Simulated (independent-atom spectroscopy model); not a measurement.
Simulated for a thin foil from relativistic binary-encounter-Bethe cross sections with tabulated yields, Coster-Kronig feeding and branching; no absorption or detector response. Only a fixed set of main lines is modelled (Kα, Kβ; from Sc Lℓ, Lη, Lα, Lβ1-4,6,15, Lγ1-3; from Gd Mα and Mβ, which are rough), and Siegbahn partners within 80 eV are merged at their weighted mean. Lines under 0.5 % are left out. Conditions: 200 keV beam, spectrum up to 40 keV.

Q: Which composition gives this spectrum?

```tsv
energy (keV)	relative intensity
0.615	7.8
0.628	2.1
0.704	73.5
0.718	21.0
0.792	4.2
1.686	2.0
1.740	84.6
1.762	0.74
1.836	2.3
1.922	51.0
1.996	21.8
2.068	3.2
6.400	100.0
7.058	13.4
14.933	28.4
16.734	4.6
17.013	0.62
```

In this model the signal per atom, relative to the largest, is 0.980 for the peak at 6.400, 1.00 for the peak at 1.922, 0.830 for the peak at 1.740.

A. Y₃Fe₂Si₃
B. YFe₂Si₂
C. YFe₄Si₂
D. YFe₁₀Si₂

A: B. Assignments: 0.615 Fe Lℓ, 0.628 Fe Lη, 0.704 Fe Lα1,2, 0.718 Fe Lβ1, 0.792 Fe Lβ3,4, 1.686 Y Lℓ, 1.740 Si Kα1,2, 1.762 Y Lη, 1.836 Si Kβ1,3, 1.922 Y Lα1,2, 1.996 Y Lβ1, 2.068 Y Lβ3,4, 6.400 Fe Kα1,2, 7.058 Fe Kβ1,3, 14.933 Y Kα1,2, 16.734 Y Kβ1,3, 17.013 Y Kβ2. Intensity over signal per atom gives Fe 100.0/0.980 ≈ 100, Y 51.0/1.00 ≈ 51, Si 84.6/0.830 ≈ 100, in the ratio 2 : 1 : 2.
